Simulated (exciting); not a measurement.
# HgSe (F-43m) in exciting: notebook

The runs below take HgSe through band structure, optical spectrum, with AM05, PBE, SOGGA exchange with PBE correlation.

Everything below comes from runs of exciting sodium. Logs are shortened: lines on timing, memory, paths and dates and some standing lists are left out, and cuts for length are marked.

### 1 Starting point

The structure is cubic, space group F-43m (No. 216). Conventional cell: a = 6.078 Å, b = 6.078 Å, c = 6.078 Å, α = 90.00°, β = 90.00°, γ = 90.00°. Hg (site symmetry -43m) is surrounded by 4 Se at 2.63 Å. Se (site symmetry -43m) is surrounded by 4 Hg at 2.63 Å.

### 2 Band structure, AM05, collinear spin, ferromagnetic start

The input, input.xml:

```xml
<input>
  <title>HgSe</title>
  <structure speciespath="./" tshift="false" cartesian="true">
    <crystal scale="1">
      <basevect>0.000000000000 8.121655520211 0.000000000000</basevect>
      <basevect>-6.631303963585 4.060827760011 2.344520000366</basevect>
      <basevect>0.000000000000 4.060827760011 7.033560001287</basevect>
    </crystal>
    <species speciesfile="Hg.xml" rmt="2.3">
      <atom coord="0.000000000000 0.000000000000 0.000000000000" bfcmt="0 0 -8"/>
    </species>
    <species speciesfile="Se.xml" rmt="2">
      <atom coord="-4.973477972689 12.182483280174 7.033560001240" bfcmt="0 0 0"/>
    </species>
  </structure>
  <groundstate do="fromscratch" ngridk="4 4 4" rgkmax="8" gmaxvr="14" lmaxapw="10" lmaxmat="10" lmaxvr="8" stype="Fermi Dirac" swidth="0.00183747" nempty="20" ValenceRelativity="iora*" epsengy="1e-05" epspot="1e-05" maxscl="90" outputlevel="normal">
    <libxc exchange="XC_GGA_X_AM05" correlation="XC_GGA_C_AM05"/>
    <spin reducebf="0.5" fixspin="total FSM" momfix="0 0 2"/>
  </groundstate>
  <properties>
    <bandstructure>
      <plot1d>
        <path steps="80">
          <point coord="0 0 0" label="G"/>
          <point coord="0.5 0 0.5" label="X"/>
          <point coord="0.5 0.25 0.75" label="W"/>
          <point coord="0.375 0.375 0.75" label="K"/>
          <point coord="0 0 0" label="G"/>
          <point coord="0.5 0.5 0.5" label="L"/>
          <point coord="0.625 0.25 0.625" label="U"/>
          <point coord="0.5 0.25 0.75" label="W"/>
          <point coord="0.5 0.5 0.5" label="L"/>
          <point coord="0.375 0.375 0.75" label="K" breakafter="true"/>
          <point coord="0.625 0.25 0.625" label="U"/>
          <point coord="0.5 0 0.5" label="X"/>
        </path>
      </plot1d>
    </bandstructure>
  </properties>
</input>
```

Potentials or basis: all-electron LAPW+lo, shipped species files, valence relativity iora*.

Run with:

```console
$ OMP_NUM_THREADS=1 exciting_smp
```

INFO.OUT:

```text
================================================================================
EXCITING SODIUM started
[... 10 lines left out ...]

 Lattice vectors (cartesian) :
      0.0000000000      8.1216555202      0.0000000000
     -6.6313039636      4.0608277600      2.3445200004
      0.0000000000      4.0608277600      7.0335600013

 Reciprocal lattice vectors (cartesian) :
      0.3158345800      0.7736335642     -0.4466575465
     -0.9475037401      0.0000000000      0.0000000000
      0.3158345800     -0.0000000000      0.8933150931

 Unit cell volume                           :     378.8076116694
 Brillouin zone volume                      :       0.6548184508

 Species :    1 (Hg)
     parameters loaded from                 :    Hg.xml
     name                                   :    mercury
     nuclear charge                         :     -80.00000000
     electronic charge                      :      80.00000000
     atomic mass                            :  365653.20120000
     muffin-tin radius                      :       2.30000000
     # of radial points in muffin-tin       :     450

     atomic positions (cartesian) :
       1 :   0.00000000  0.00000000  0.00000000

     magnetic fields (cartesian) :
       1 :   0.00000000  0.00000000 -8.00000000

 Species :    2 (Se)
     parameters loaded from                 :    Se.xml
     name                                   :    selenium
     nuclear charge                         :     -34.00000000
     electronic charge                      :      34.00000000
     atomic mass                            :  143935.27480000
     muffin-tin radius                      :       2.00000000
     # of radial points in muffin-tin       :     350

     atomic positions (cartesian) :
       1 :  -4.97347797 12.18248328  7.03356000

     magnetic fields (cartesian) :
       1 :   0.00000000  0.00000000  0.00000000

 Total number of atoms per unit cell        :       2

 Spin treatment                             :    spin-polarised
 Global magnetic field (cartesian) :        0.00000000   0.00000000   0.00000000
 collinear magnetisation in z-direction
 fixed spin moment (FSM) calculation
     fixed total spin moment (cartesian) :       0.00000000      0.00000000      2.00000000

 Number of Bravais lattice symmetries       :      48
 Number of crystal symmetries               :      24

 k-point grid                               :       4    4    4
 Total number of k-points                   :      10
 k-point set is reduced with crystal symmetries

 R^MT_min * |G+k|_max (rgkmax)              :       8.00000000
 Species with R^MT_min                      :       2 (Se)
 Maximum |G+k| for APW functions            :       4.00000000
 Maximum |G| for potential and density      :      14.00000000

 G-vector grid sizes                        :      40    40    40
 Total number of G-vectors                  :   17477

 Maximum angular momentum used for
     APW functions                          :      10
     computing H and O matrix elements      :      10
     potential and density                  :       8
     inner part of muffin-tin               :       2

 Total nuclear charge                       :    -114.00000000
 Total electronic charge                    :     114.00000000
 Total core charge                          :      80.00000000
 Total valence charge                       :      34.00000000

 Number of empty states                     :      20
 Total number of valence states             :      76

 Maximum Hamiltonian size                   :     441
 Maximum number of plane-waves              :     415
 Total number of local-orbitals             :      26

 Exchange-correlation type                  :     100
     libxc; exchange: Armiento & Mattsson 05; correlation: Armiento & Mattsson 05 (see libxc for references)

 Smearing scheme                            :    Fermi-Dirac
[... 19 lines left out ...]
+ SCF iteration number :    1                                                  +
++++++++++++++++++++++++++++++++++++++++++++++++++++++++++++++++++++++++++++++++
 Total energy                               :    -22066.41270005
 _______________________________________________________________
 Fermi energy                               :         0.16846228
 Kinetic energy                             :     25164.79472130
 Coulomb energy                             :    -46783.05528797
 Exchange energy                            :      -437.40901038
 Correlation energy                         :       -10.74312301
 No external B-field energy in total energy

 DOS at Fermi energy (states/Ha/cell)       :         5.70699392

 Electron charges :
     core                                   :        80.00000000
     core leakage                           :         0.00203155
     valence                                :        34.00000000
     interstitial                           :         5.16090894
     charge in muffin-tin spheres :
                  atom     1    Hg          :        77.46868577
                  atom     2    Se          :        31.37040529
     total charge in muffin-tins            :       108.83909106
     total charge                           :       114.00000000

 Moments :
     interstitial                           :        -0.04139892
     moment in muffin-tin spheres :
                  atom     1    Hg          :         0.09553929
                  atom     2    Se          :        -0.02298150
     total moment in muffin-tins            :         0.07255779
     total moment                           :         0.03115888
[... 329 lines left out ...]
 Electron charges :
     core                                   :        80.00000000
     core leakage                           :         0.00198261
     valence                                :        34.00000000
     interstitial                           :         5.13925379
     charge in muffin-tin spheres :
                  atom     1    Hg          :        77.69030885
                  atom     2    Se          :        31.17043736
     total charge in muffin-tins            :       108.86074621
     total charge                           :       114.00000000

 Moments :
     interstitial                           :         0.89824155
     moment in muffin-tin spheres :
                  atom     1    Hg          :         0.36512914
                  atom     2    Se          :         0.64391707
     total moment in muffin-tins            :         1.00904621
     total moment                           :         1.90728776

 FSM global effective field       :    -0.07928203

 RMS change in effective potential (target) :  0.600243E-03  ( 0.100000E-04)
 Absolute change in total energy   (target) :  0.939827E-01  ( 0.100000E-04)
 Charge distance                   (target) :  0.761690E-04  ( 0.100000E-04)

++++++++++++++++++++++++++++++++++++++++++++++++++++++++++++++++++++++++++++++++
[... 12 further cycles ...]
+ SCF iteration number :   23                                                  +
++++++++++++++++++++++++++++++++++++++++++++++++++++++++++++++++++++++++++++++++
 Total energy                               :    -22078.61564624
 _______________________________________________________________
 Fermi energy                               :         0.19153751
 Kinetic energy                             :     25156.77509399
 Coulomb energy                             :    -46787.10403499
 Exchange energy                            :      -437.54667287
 Correlation energy                         :       -10.74003237
 No external B-field energy in total energy

 DOS at Fermi energy (states/Ha/cell)       :        64.27294885

 Electron charges :
     core                                   :        80.00000000
     core leakage                           :         0.00198233
     valence                                :        34.00000000
     interstitial                           :         5.13375421
     charge in muffin-tin spheres :
                  atom     1    Hg          :        77.69228399
                  atom     2    Se          :        31.17396180
     total charge in muffin-tins            :       108.86624579
     total charge                           :       114.00000000

 Moments :
     interstitial                           :         0.94203181
     moment in muffin-tin spheres :
                  atom     1    Hg          :         0.38348390
                  atom     2    Se          :         0.67944793
     total moment in muffin-tins            :         1.06293182
     total moment                           :         2.00496363
[... 333 lines left out ...]
 Electron charges :
     core                                   :        80.00000000
     core leakage                           :         0.00198233
     valence                                :        34.00000000
     interstitial                           :         5.13409259
     charge in muffin-tin spheres :
                  atom     1    Hg          :        77.69211742
                  atom     2    Se          :        31.17378999
     total charge in muffin-tins            :       108.86590741
     total charge                           :       114.00000000

 Moments :
     interstitial                           :         0.93991870
     moment in muffin-tin spheres :
                  atom     1    Hg          :         0.38266456
                  atom     2    Se          :         0.67740555
     total moment in muffin-tins            :         1.06007011
     total moment                           :         1.99998880

 FSM global effective field       :    -0.08159415

 RMS change in effective potential (target) :  0.732656E-07  ( 0.100000E-04)
 Absolute change in total energy   (target) :  0.806190E-05  ( 0.100000E-04)
 Charge distance                   (target) :  0.475647E-07  ( 0.100000E-04)

++++++++++++++++++++++++++++++++++++++++++++++++++++++++++++++++++++++++++++++++
| Convergency criteria checked for the last 2 iterations                       +
| Convergence targets achieved. Performing final SCF iteration                 +
++++++++++++++++++++++++++++++++++++++++++++++++++++++++++++++++++++++++++++++++
 Total energy                               :    -22078.61783195
 _______________________________________________________________
 Fermi energy                               :         0.19145752
 Kinetic energy                             :     25156.77161403
 Coulomb energy                             :    -46787.10289245
 Exchange energy                            :      -437.54650081
 Correlation energy                         :       -10.74005272
 No external B-field energy in total energy

 DOS at Fermi energy (states/Ha/cell)       :        64.32486852

 Electron charges :
     core                                   :        80.00000000
     core leakage                           :         0.00198233
     valence                                :        34.00000000
     interstitial                           :         5.13409209
     charge in muffin-tin spheres :
                  atom     1    Hg          :        77.69211776
                  atom     2    Se          :        31.17379015
     total charge in muffin-tins            :       108.86590791
     total charge                           :       114.00000000

 Moments :
     interstitial                           :         0.93992140
     moment in muffin-tin spheres :
                  atom     1    Hg          :         0.38266581
                  atom     2    Se          :         0.67740773
     total moment in muffin-tins            :         1.06007354
     total moment                           :         1.99999493

 FSM global effective field       :    -0.08159420

++++++++++++++++++++++++++++++++++++++++++++++++++++++++++++++++++++++++++++++++
[... 9 lines left out ...]
| EXCITING SODIUM stopped                                                      =
================================================================================
```

Wall time 2.4 min (1 thread of Intel Xeon 6975P-C (Granite Rapids), shared host); peak memory 0.19 GiB.

What came out:

- Net moment: 2.00 μB per cell
- Site moments: Hg +0.38; Se +0.68 μB
- All electrons inside the program's atomic spheres: Hg 77.69; Se 31.17 (radii Hg 2.3, Se 2.0 bohr)

Caveat: the k mesh is coarse (spacing up to 0.45 Å⁻¹), so the values aren't converged; the moment is held away from its start; the total moment is fixed, so each spin has its own Fermi level. Spin-orbit coupling is left out, which matters for the levels of Hg.

(Continued in part 2 of 3.)
